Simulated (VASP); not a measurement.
# Sr3SnO (Pm-3m) in VASP: notebook, part 2 of 2

VASP 6.6.1. The steps go on from the part before.

## 4. Single point, PBE

File INCAR:

```
PREC     = Accurate       # precision mode
ENCUT    = 520            # plane-wave cutoff, eV
EDIFF    = 1E-6           # SCF threshold, eV
ISMEAR   = 0              # smearing method
SIGMA    = 0.011          # smearing width, eV
LREAL    = False          # projectors in reciprocal space
LASPH    = True           # aspherical terms in the spheres
NELM     = 100            # most SCF steps
ALGO     = Normal         # electronic algorithm
ISIF     = 2              # what is computed and relaxed
LWAVE    = False          # write WAVECAR
LCHARG   = False          # write CHGCAR
GGA      = PE             # functional
```

File KPOINTS:

```
Automatic mesh
0
Gamma
  5 5 5
```

File POSCAR:

```
Sr3SnO
1.0
    5.1200000000      0.0000000000      0.0000000000
    0.0000000000      5.1200000000      0.0000000000
    0.0000000000      0.0000000000      5.1200000000
Sn Sr O
1 3 1
Direct
    0.0000000000      0.0000000000      0.0000000000
    0.5000000000      0.5000000000      0.0000000000
    0.5000000000      0.0000000000      0.5000000000
    0.0000000000      0.5000000000      0.5000000000
    0.5000000000      0.5000000000      0.5000000000
```

Potentials or basis: VASP PAW PBE potentials, release 64 (Sn_d, Sr_sv, O).

The run is started by

```
$ cat potpaw_PBE.64/Sn_d/POTCAR potpaw_PBE.64/Sr_sv/POTCAR potpaw_PBE.64/O/POTCAR > POTCAR
$ mpirun -np 1 vasp_std > vasp.out
```

OUTCAR:

```text
PREC = Accurate
   ENCUT = 520
   EDIFF = 1E-6
   ISMEAR = 0
   LREAL = False
   LASPH = True
   NELM = 100
   ISIF = 2
   GGA = PE

 ion  position               nearest neighbor table
   1  0.000  0.000  0.000-   2 3.62   3 3.62   4 3.62   3 3.62   4 3.62   2 3.62   4 3.62   4 3.62
                             2 3.62   3 3.62   3 3.62   2 3.62
   2  0.500  0.500  0.000-   5 2.56   5 2.56   4 3.62   1 3.62   3 3.62   4 3.62   3 3.62   1 3.62
                             3 3.62   3 3.62   1 3.62   4 3.62   4 3.62   1 3.62
   3  0.500  0.000  0.500-   5 2.56   5 2.56   4 3.62   1 3.62   1 3.62   2 3.62   2 3.62   4 3.62
                             2 3.62   2 3.62   1 3.62   4 3.62   1 3.62   4 3.62
   4  0.000  0.500  0.500-   5 2.56   5 2.56   3 3.62   1 3.62   1 3.62   2 3.62   1 3.62   3 3.62
                             1 3.62   2 3.62   3 3.62   2 3.62   2 3.62   3 3.62
   5  0.500  0.500  0.500-   2 2.56   3 2.56   4 2.56   2 2.56   3 2.56   4 2.56

  LATTYP: Found a simple cubic cell.
 ALAT       =     5.1200000000

  Lattice vectors:

 A1 = (   5.1200000000,   0.0000000000,   0.0000000000)
 A2 = (   0.0000000000,   5.1200000000,   0.0000000000)
 A3 = (   0.0000000000,   0.0000000000,   5.1200000000)

Analysis of symmetry for initial positions (statically):
[... 171 lines left out ...]
 Fermi energy:         4.5395628192

 k-point     1 :       0.0000    0.0000    0.0000
  band No.  band energies     occupation
      1     -31.4949      2.00000
      2     -31.3678      2.00000
      3     -31.3678      2.00000
      4     -16.0169      2.00000
      5     -16.0169      2.00000
      6     -16.0169      2.00000
[... 319 lines left out ...]
     29       7.1020      0.00000
     30       7.1020      0.00000

------------------------ aborting loop because EDIFF is reached ----------------------------------------

  FORCE on cell =-STRESS in cart. coord.  units (eV):
  Direction    XX          YY          ZZ          XY          YZ          ZX
  --------------------------------------------------------------------------------------
  -------------------------------------------------------------------------------------
  Total        1.3816895      1.3816895      1.3816895      0.0000000     -0.0000000      0.0000000
  in kB       16.4934371     16.4934371     16.4934371      0.0000000     -0.0000000      0.0000000
  external PRESSURE =      16.4934371 kB  Pullay stress =       0.0000000 kB

 VOLUME and BASIS-vectors are now :
 -----------------------------------------------------------------------------
  energy-cutoff  :      520.00
  volume of cell :      134.22
      direct lattice vectors                 reciprocal lattice vectors
     5.120000000  0.000000000  0.000000000     0.195312500  0.000000000  0.000000000
     0.000000000  5.120000000  0.000000000     0.000000000  0.195312500  0.000000000
     0.000000000  0.000000000  5.120000000     0.000000000  0.000000000  0.195312500

 POSITION                                       TOTAL-FORCE (eV/Angst)
 -----------------------------------------------------------------------------------
      0.00000      0.00000      0.00000         0.000000      0.000000      0.000000
      2.56000      2.56000      0.00000         0.000000      0.000000      0.000000
      2.56000      0.00000      2.56000         0.000000      0.000000      0.000000
      0.00000      2.56000      2.56000         0.000000      0.000000      0.000000
      2.56000      2.56000      2.56000         0.000000      0.000000      0.000000
 -----------------------------------------------------------------------------------
    total drift:                                0.000000      0.000000     -0.000000

  FREE ENERGIE OF THE ION-ELECTRON SYSTEM (eV)
  ---------------------------------------------------
  free  energy   TOTEN  =       -21.2240155510 eV

  energy  without entropy=      -21.2238798002  energy(sigma->0) =      -21.22394768
```

OSZICAR:

```text
N       E                     dE             d eps       ncg     rms          rms(c)
DAV:   1     0.492096126393E+03    0.49210E+03   -0.24090E+04   606   0.178E+03
DAV:   2     0.432099746217E+02   -0.44889E+03   -0.42968E+03   642   0.480E+02
DAV:   3    -0.195969397901E+02   -0.62807E+02   -0.61210E+02   862   0.155E+02
DAV:   4    -0.238227918808E+02   -0.42259E+01   -0.42083E+01   830   0.360E+01
DAV:   5    -0.240582708952E+02   -0.23548E+00   -0.23525E+00  1010   0.756E+00    0.278E+01
DAV:   6    -0.212910733799E+02    0.27672E+01   -0.17448E+01   678   0.143E+01    0.244E+01
DAV:   7    -0.212461818687E+02    0.44892E-01   -0.17091E+00   812   0.579E+00    0.129E+01
DAV:   8    -0.212223835917E+02    0.23798E-01   -0.25593E-01   724   0.320E+00    0.106E+00
DAV:   9    -0.212226420877E+02   -0.25850E-03   -0.47258E-02   968   0.857E-01    0.366E-01
DAV:  10    -0.212239241368E+02   -0.12820E-02   -0.69286E-03   718   0.400E-01    0.207E-01
DAV:  11    -0.212239899012E+02   -0.65764E-04   -0.83335E-04   864   0.132E-01    0.401E-02
DAV:  12    -0.212240144774E+02   -0.24576E-04   -0.86005E-05   924   0.498E-02    0.107E-02
DAV:  13    -0.212240159536E+02   -0.14762E-05   -0.41259E-06   672   0.125E-02    0.543E-03
DAV:  14    -0.212240155510E+02    0.40261E-06   -0.99053E-07   482   0.510E-03
   1 F= -.21224016E+02 E0= -.21223948E+02  d E =-.135751E-03
```

stdout:

```text
POSCAR found type information on POSCAR SnSrO
 POSCAR found :  3 types and       5 ions
 scaLAPACK will be used
 LDA part: xc-table for (Slater+PW92), standard interpolation
 POSCAR, INCAR and KPOINTS ok, starting setup
 FFT: planning ... GRIDC
 FFT: planning ... GRID_SOFT
 FFT: planning ... GRID
 WAVECAR not read
 entering main loop
```

Run time: 23 s. Hardware: 1 thread of AMD EPYC 9R45 (Zen 5), shared host; peak memory 0.22 GiB.

What came out:

```
Free energy            : -21.2240 eV
Pressure               : 1.6 GPa
Band gap on the k mesh : none (metal or under the smearing width)
```

Levels at points of the mesh, in eV from the Fermi level:
```tsv
k point	band 23	band 24	band 25	band 26	band 27	band 28
(0.00, 0.00, 0.00)	-0.27	-0.27	0.00	0.00	0.00	0.50
```

## 5. For comparison

An earlier run on the cell as given: functional PBE; potentials or basis VASP PAW PBE potentials, release 64 (Sn_d, Sr_sv, O); cutoff 520 eV; k mesh 5 × 5 × 5; occupations fermi-dirac, width 0.05 eV; no spin polarisation.

* Pressure: 1.6 GPa
* Band gap on the k mesh: none (metal or under the smearing width)

## 6. The runs side by side

```tsv
task	level	cell	cutoff (eV)	smearing	gap on the mesh (eV)	pressure (GPa)	relaxed volume (Å³/atom)
relaxation of cell and atoms	revPBE+D3(BJ)	relaxed	600	fermi-dirac 0.05 eV	none	0.0	26.76
relaxation of cell and atoms	revPBE+D4	relaxed	600	fermi-dirac 0.05 eV	none	0.0	27.60
single point	PBE	as given	520	gaussian 0.011 eV	none	1.6	-
single point	PBE	as given	520	fermi-dirac 0.05 eV	none	1.6	-
```

Alike in all rows: potentials or basis VASP PAW PBE potentials, release 64 (Sn_d, Sr_sv, O); no spin polarisation; k mesh 5 × 5 × 5.

Caveats: the PAW data sets were made with another functional, which shifts forces and pressure a little (some runs); pairwise dispersion overbinds metals, which lowers pressure and volume (some runs).

Total energies depend on the potentials used, so only differences within one code and one set of settings carry meaning.
